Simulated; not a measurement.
# BiTe3 (R3m): reference runs

How does BiTe3 come out in PBEsol? The cell is run as given and disturbed.

Program: an electronic-structure code. These are calculated values, not measurements. Logs are shortened: lines on timing, memory, paths and dates and some standing lists are left out, and cuts for length are marked.

### Step 1. The structure

Symmetry: R3m, No. 160, trigonal system. Conventional cell: a = 4.317 Å, b = 4.317 Å, c = 24.875 Å, α = 90.00°, β = 90.00°, γ = 120.00°. Bi (site symmetry 3m) has 6 Te at 3.18 to 3.22 Å as nearest neighbours. Te (site symmetry 3m) is surrounded by 3 Bi at 3.18 Å and 3 Te at 3.27 Å. Around Te (site symmetry 3m) lie 3 Bi at 3.22 Å and 3 Te at 3.30 Å. Te (site symmetry 3m) is surrounded by 6 Te at 3.27 to 3.30 Å.

The cell comes from a database or a generator and needn't be the stable form of this composition.

### Step 2. Single point, PBEsol

The input, input.yaml:

```yaml
crystal:
  lattice:
    - [2.1583991894, 1.246152353, 8.2915284248]
    - [-2.1583991894, 1.246152353, 8.2915284248]
    - [0.0, -2.492304706, 8.2915284248]
  atoms:
    - { symbol: Bi, position: [0.607435, 0.607435, 0.607435] }
    - { symbol: Te, position: [0.19482, 0.19482, 0.19482] }
    - { symbol: Te, position: [0.022723, 0.022723, 0.022723] }
    - { symbol: Te, position: [0.776523, 0.776523, 0.776523] }
hamiltonian:
  xc: pbesol
  pseudopotentials: { kind: paw }
kpoints:
  mp_grid: { grid: [7, 7, 7] }
scf:
  occupations: { method: fermi_dirac, width: 0.05 }
output:
  forces: true
  stress: true
  eigenvalues: true
```

Potentials or basis: built-in PAW.

Command:

```sh
$ dft run input.yaml --threads 2 --pin off --max-ram 5632MiB --backend cpu --events-out ev --progress --plain --runs-dir out
```

The program printed:

```text
Warning: RAYON_NUM_THREADS=2 ignored (pool sized by the plan → 2); use --threads N
basis.fft_grid_basis auto: the FFT boxes are laid along the combinations [[1, 0, -1], [0, 1, -1], [0, 0, 1]] of the cell's own vectors, 4.317, 4.317 and 8.658 Å long. The dense box has 30×30×60 points. Along the cell's own vectors, as sized, it would have 60×60×60, 4.00 times as many. Of the 6 symmetry operations that the crystal satisfies within crystal.symmetry.tolerance (time reversal apart; of a slab, those that keep its plane) the dense box along the cell's own vectors carries 6, and the one as laid loses 4 of those. basis.fft_grid_basis: typed keeps the cell's own vectors: state it where this run's energies or levels are differenced outside the engine with another run's, or held beside a run that keeps those vectors.
Engine: dft, aarch64-unknown-linux-gnu
Pseudopotentials: kind: paw
Pseudopotential: Bi, paw, valence charge 15, recommended cutoff 420 eV (normal), Bi.paw
Pseudopotential: Te, paw, valence charge 16, recommended cutoff 420 eV (normal), Te.paw
Functional definition: PBEsol
  exchange = pbesol_x
  correlation = pbesol_c
Crystal: 4 atoms, lattice volume = 133.810 Å³
Basis set: ecut = 420 eV, 2595 PW (Γ), FFT grids on a1−a3, a2−a3, a3, exchange–correlation on 60×60×120 points (8 copies of the dense FFT grid, shifted against one another)
Bands: 38, of which v1, the nominal top of the filled ones, is band 32 counted from 1 (31 counted from 0)
Symmetry: 6 space group operations
Space group: R3m (ITA 160), of the structure as read, at distance tolerance 5.1e-5 Å
k-points: 44 of 343 (time reversal used)
Non-local potential: Bi, projectors of the file, l = 0: 2, l = 1: 2, l = 2: 2, l = 3: 2
Non-local potential: Te, projectors of the file, l = 0: 2, l = 1: 2, l = 2: 2, l = 3: 2
PAW form: soft (Blöchl's): semilocal exchange-correlation on the pseudo side does not see the compensation charge
PAW frozen core: Bi, regenerated for the run's functional, and the local potential with it (the file was generated under x = pbe(κ = 0.804, μ = 0.2195149727645171), c = pbe(β = 0.06672455060314922))
PAW frozen core: Te, regenerated for the run's functional, and the local potential with it (the file was generated under x = pbe(κ = 0.804, μ = 0.2195149727645171), c = pbe(β = 0.06672455060314922))
PAW one-centre angular grid: Bi, 590 points (default); XC on 64 Gauss nodes
PAW one-centre angular grid: Te, 590 points (default); XC on 64 Gauss nodes
Initial density: superposition of atomic densities (neutral atoms: chi_scale 0, normalization atom), corrected by the library's trained network
Initial wavefunctions: pseudopotential atomic-orbital guess
Functional: x = pbesol(κ = 0.804, μ = 0.12345679012345678), c = pbesol(β = 0.046)
SCF iter   1: F=—  HF=-32946.359870 eV  |F-HF|=—  |Δ(HF+E_count)|=         —  Δρ=2.80e-3  dr2=3.77e-2  ethr=1.77e-3  ⟨swp⟩=9.2  Hψ=7558  notcnv=0  defer=5
preconditioner: auto → LDOS  [metal: Δε(μ)=0.043 eV  Ē_g=8.288 eV  σ=0.050 eV  W_gap=0.21  n_scr=30 (ndim 8)  ℏωp=15.4 eV  f_vac=0.014  D(μ)=3.01/eV (n_scr^D=22)  β→1.0]
SCF iter   2: F=—  HF=-32946.351188 eV  |F-HF|=—  |Δ(HF+E_count)|=   8.68e-3  Δρ=1.10e-3  dr2=2.30e-3  ethr=5.98e-5  ⟨swp⟩=2.3  Hψ=3669  notcnv=0  defer=43
SCF iter   3: F=—  HF=-32946.350797 eV  |F-HF|=—  |Δ(HF+E_count)|=   3.91e-4  Δρ=7.11e-4  dr2=1.15e-3  ethr=3.65e-6  ⟨swp⟩=2.0  Hψ=3129  notcnv=0  defer=43
SCF iter   4: F=—  HF=-32946.350517 eV  |F-HF|=—  |Δ(HF+E_count)|=   2.80e-4  Δρ=2.30e-4  dr2=1.69e-4  ethr=1.83e-6  ⟨swp⟩=2.1  Hψ=2698  notcnv=0  defer=43
SCF iter   5: F=—  HF=-32946.350475 eV  |F-HF|=—  |Δ(HF+E_count)|=   4.14e-5  Δρ=5.74e-5  dr2=1.08e-5  ethr=2.68e-7  ⟨swp⟩=2.0  Hψ=3013  notcnv=0  defer=43
SCF iter   6: F=—  HF=-32946.350477 eV  |F-HF|=—  |Δ(HF+E_count)|=   1.71e-6  Δρ=1.24e-5  dr2=4.79e-7  ethr=1.72e-8  ⟨swp⟩=2.0  Hψ=3000  notcnv=0  defer=43
SCF iter   7: F=-32946.350477 eV  HF=-32946.350477 eV  |F-HF|=4.80e-8  |Δ(HF+E_count)|=   6.77e-8  Δρ=4.16e-6  dr2=5.20e-8  ethr=1.59e-10  ⟨swp⟩=11.2  Hψ=7705  notcnv=0
SCF 1 converged in 7 iterations: F = -32946.350477 eV  dr2 = 5.20e-8
SCF converged after 7 iterations
Free energy (F): -32946.350477 eV
Harris-Foulkes:  -32946.350477 eV  (|F-HF|=4.80e-8)
Internal energy: -32946.325082 eV  (E = F + TS)
E sigma→0 (E₀):  -32946.337779 eV
Entropy (-TS):   -0.025395 eV (-6.349 meV/atom)
Fermi energy:    9.181310 eV
--- Per-component energies (eV) ---
  E_band       = -890.640721
  E_kinetic    = 841.743450
  E_local      = -5215.942561  (includes V_loc(G=0)·N_el)
  E_nonlocal   = -361.822681
  E_hartree    = 2863.415979
  E_xc         = -519.232836
  E_vxc        = -454.973554  (∫ρ·V_xc dr)
  E_paw        = -24262.519155  (= ΣΔE_a)
  E_vpaw       = -1426.480379  (= ΣTr[D̂ρ^β])
  E_aug_tail   = -0.001066  (compensation charges beyond the density's cutoff)
  E_ewald      = -6293.180410
  E_core_change = 1.214198  (= ΣΔE_core)
  E_smearing   = -0.025395  (= −TS)
  E_closure    = 0.000000  (closes the sum)
  Σ components = -32946.350477   (vs F -32946.350477, Δ=0.00e0)
--- Forces (eV/Å), atoms counted from 1 ---
  atom   1  Bi    -0.00000000     0.00000000    -0.03424360
  atom   2  Te     0.00000000    -0.00000000     0.08130443
  atom   3  Te    -0.00000000     0.00000000    -0.03147475
  atom   4  Te     0.00000000    -0.00000000    -0.01557682
  max |Σ_I F_I| component: 9.27e-6 eV/Å
--- Stress (GPa, compression-positive) ---
       -2.368409       0.000000      -0.000000
        0.000000      -2.368409       0.000000
       -0.000000       0.000000      -2.840819
  P = ⅓ Tr σ = -2.5259 GPa (-25.259 kbar)
--- Band table (eV; the first three rows and the last of 44) ---
  k-point 0: bands = ["-27.9308", "-27.9228", "-27.9228", "-27.8977", "-27.8971", "-27.8971", "-27.8797", "-27.8778", "-27.8778", "-27.8607", "-27.8607", "-27.8361", "-27.8361", "-27.8079", "-27.8079", "-13.7833", "-13.7833", "-13.7820", "-13.7719", "-13.7719", "-4.2027", "-2.4049", "-2.2511", "0.9118", "5.7224", "7.0977", "7.0977", "8.1513", "8.1513", "8.2180", "8.7011", "8.7638", "8.7638", "10.6959", "10.6959", "11.7459", "12.7353", "14.7825"]
  k-point 1: bands = ["-27.9305", "-27.9230", "-27.9224", "-27.8984", "-27.8965", "-27.8957", "-27.8799", "-27.8781", "-27.8774", "-27.8614", "-27.8602", "-27.8367", "-27.8362", "-27.8082", "-27.8078", "-13.7854", "-13.7821", "-13.7803", "-13.7725", "-13.7704", "-4.0250", "-2.3919", "-2.0327", "0.6074", "5.8257", "6.5091", "6.7314", "6.8404", "7.1907", "7.6376", "9.1204", "9.4789", "9.8647", "10.9293", "10.9775", "11.3154", "13.2047", "14.0338"]
  k-point 2: bands = ["-27.9299", "-27.9233", "-27.9214", "-27.8991", "-27.8951", "-27.8932", "-27.8803", "-27.8789", "-27.8765", "-27.8632", "-27.8590", "-27.8378", "-27.8364", "-27.8088", "-27.8075", "-13.7906", "-13.7810", "-13.7785", "-13.7715", "-13.7653", "-3.5119", "-2.2502", "-1.6110", "-0.1729", "4.8351", "5.3689", "6.4284", "6.4414", "6.9254", "6.9310", "8.8382", "9.5179", "9.6027", "11.1451", "11.3990", "11.7262", "13.0024", "14.9022"]
  k-point 43: bands = ["-27.9305", "-27.9230", "-27.9224", "-27.8984", "-27.8965", "-27.8957", "-27.8799", "-27.8781", "-27.8774", "-27.8614", "-27.8602", "-27.8367", "-27.8362", "-27.8082", "-27.8078", "-13.7854", "-13.7821", "-13.7803", "-13.7725", "-13.7704", "-3.7030", "-3.3866", "-0.6748", "-0.1463", "5.6733", "5.8912", "6.8578", "7.4595", "7.5673", "8.2463", "8.6927", "9.1769", "9.2932", "10.7999", "11.2036", "11.6608", "13.7835", "14.5859"]
```

Run time: 11 s. Hardware: 2 threads of Arm Neoverse V2, shared host; peak memory 0.46 GiB.

Results:

| Item | Value |
| --- | --- |
| Free energy | -32946.3505 eV |
| Pressure | -2.5 GPa |
| Largest force | 0.081 eV/Å |
| Band gap on the k mesh | none (metal or under the smearing width) |

Forces in eV/Å, atoms in the order of the input:
```
Bi   0.000  0.000 -0.034
Te   0.000  0.000  0.081
Te   0.000  0.000 -0.031
Te   0.000  0.000 -0.016
```

Levels at points of the mesh, in eV from the Fermi level:
| k point | band 28 | band 29 | band 30 | band 31 | band 32 | band 33 | band 34 | band 35 | band 36 | band 37 |
| --- | --- | --- | --- | --- | --- | --- | --- | --- | --- | --- |
| (0.00, 0.00, 0.00) | -1.03 | -1.03 | -0.96 | -0.48 | -0.42 | -0.42 | 1.51 | 1.51 | 2.56 | 3.55 |

Caveat: spin-orbit coupling is left out, which moves the levels of the heavy elements; the PAW data sets come from PBE, with cores solved anew for the run's functional, which leaves a small shift of forces and pressure.

### Step 3. Single point, PBEsol (atoms moved at random, drawn with an rms of 0.05 Å)

The input, input.yaml:

```yaml
crystal:
  lattice:
    - [2.1583991894, 1.246152353, 8.2915284248]
    - [-2.1583991894, 1.246152353, 8.2915284248]
    - [0.0, -2.492304706, 8.2915284248]
  atoms:
    - { symbol: Bi, position: [0.599547, 0.61744, 0.60322] }
    - { symbol: Te, position: [0.211117, 0.186102, 0.188857] }
    - { symbol: Te, position: [0.015385, 0.025522, 0.027294] }
    - { symbol: Te, position: [0.769831, 0.774151, 0.791071] }
hamiltonian:
  xc: pbesol
  pseudopotentials: { kind: paw }
kpoints:
  mp_grid: { grid: [7, 7, 7] }
scf:
  occupations: { method: fermi_dirac, width: 0.05 }
output:
  forces: true
  stress: true
  eigenvalues: true
```

Potentials or basis: built-in PAW.

Command:

```sh
$ dft run input.yaml --threads 2 --pin off --max-ram 5632MiB --backend cpu --events-out ev --progress --plain --runs-dir out
```

The program printed:

```text
Warning: RAYON_NUM_THREADS=2 ignored (pool sized by the plan → 2); use --threads N
basis.fft_grid_basis auto: the FFT boxes are laid along the combinations [[1, 0, -1], [0, 1, -1], [0, 0, 1]] of the cell's own vectors, 4.317, 4.317 and 8.658 Å long. The dense box has 30×30×60 points. Along the cell's own vectors, as sized, it would have 60×60×60, 4.00 times as many. basis.fft_grid_basis: typed keeps the cell's own vectors: state it where this run's energies or levels are differenced outside the engine with another run's, or held beside a run that keeps those vectors.
[... 69 lines left out ...]
  k-point 1: bands = ["-27.9833", "-27.9798", "-27.9699", "-27.9478", "-27.9473", "-27.8964", "-27.8792", "-27.8613", "-27.8370", "-27.8281", "-27.8205", "-27.8033", "-27.8015", "-27.7899", "-27.7883", "-13.7952", "-13.7850", "-13.7832", "-13.7768", "-13.7750", "-4.0536", "-2.3887", "-2.0340", "0.6209", "5.8224", "6.4457", "6.7531", "6.8409", "7.1864", "7.6532", "9.1342", "9.4469", "9.8545", "10.8838", "11.0244", "11.3401", "13.1926", "14.0483"]
  k-point 2: bands = ["-27.9830", "-27.9798", "-27.9695", "-27.9472", "-27.9465", "-27.8962", "-27.8796", "-27.8612", "-27.8368", "-27.8271", "-27.8207", "-27.8041", "-27.8017", "-27.7898", "-27.7881", "-13.8000", "-13.7834", "-13.7804", "-13.7771", "-13.7707", "-3.5428", "-2.2523", "-1.6123", "-0.1552", "4.8241", "5.4084", "6.3425", "6.4411", "6.8883", "6.9924", "8.8307", "9.4496", "9.6621", "11.0970", "11.4306", "11.7893", "12.9731", "14.8794"]
  k-point 171: bands = ["-27.9825", "-27.9780", "-27.9696", "-27.9472", "-27.9459", "-27.8958", "-27.8814", "-27.8621", "-27.8371", "-27.8266", "-27.8186", "-27.8045", "-27.8029", "-27.7892", "-27.7886", "-13.7954", "-13.7908", "-13.7868", "-13.7713", "-13.7641", "-2.7102", "-2.3497", "-1.3662", "-0.8004", "4.0162", "4.5069", "6.0824", "6.1556", "6.6591", "7.4902", "7.9999", "9.2301", "9.5399", "11.1804", "11.3398", "12.1299", "13.0883", "14.2715"]
```

It took 43 s on 2 threads of Arm Neoverse V2, shared host; peak memory 0.81 GiB.

What came out:

| Item | Value |
| --- | --- |
| Free energy | -32946.3391 eV |
| Pressure | -2.4 GPa |
| Largest force | 0.208 eV/Å |
| Band gap on the k mesh | none (metal or under the smearing width) |

Forces on the atoms (eV/Å):
```
Bi   0.090 -0.057  0.179
Te  -0.118 -0.015  0.017
Te   0.062  0.084 -0.005
Te  -0.034 -0.012 -0.190
```

Levels at points of the mesh, in eV from the Fermi level:
```csv
k point,band 29,band 30,band 31,band 32,band 33,band 34
"(0.00, 0.00, 0.00)",-1.01,-0.96,-0.47,-0.46,-0.32,1.49
```

Caveat: spin-orbit coupling is left out, which moves the levels of the heavy elements; the PAW data sets come from PBE, with cores solved anew for the run's functional, which leaves a small shift of forces and pressure.
